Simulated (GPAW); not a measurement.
## NbC (Niobocarbide): single point with PBE

NbC (Niobocarbide):

```
Nb C
1.0
     0.00000    2.23455    2.23455
     2.23455    0.00000    2.23455
     2.23455    2.23455    0.00000
Nb C
1 1
Direct
  0.00000 0.00000 0.00000
  0.50000 0.50000 0.50000
```

```
Program             : GPAW 26.7.0
Task                : single point
Functional          : PBE
Potentials or basis : GPAW PAW data sets (gpaw-data 1.2.1)
Cutoff              : 800 eV
Basis               : pw
k mesh              : 10 × 10 × 10
Occupations         : fermi-dirac, width 0.05 eV
Spin                : no spin polarisation
```

```json
{
  "Pressure": "1.6 GPa",
  "Band gap on the k mesh": "none (metal or under the smearing width)"
}
```

Levels at points of the mesh, in eV from the Fermi level:
| k point | band 7 | band 8 | band 9 | band 10 | band 11 | band 12 |
| --- | --- | --- | --- | --- | --- | --- |
| (0.00, 0.00, 0.00) | -1.25 | -1.25 | -0.15 | -0.15 | -0.15 | 0.42 |
| (0.50, 0.50, 0.00) | -3.80 | -1.25 | -1.25 | 2.05 | 3.28 | 3.28 |
| (0.50, 0.50, 0.50) | -5.04 | -5.04 | 2.19 | 2.19 | 3.63 | 5.87 |

It took 34 s on 1 thread of Intel(R) Xeon(R) Platinum 8259CL CPU @ 2.50GHz (Skylake/Cascade Lake) (shared host), peak memory 0.16 GiB.
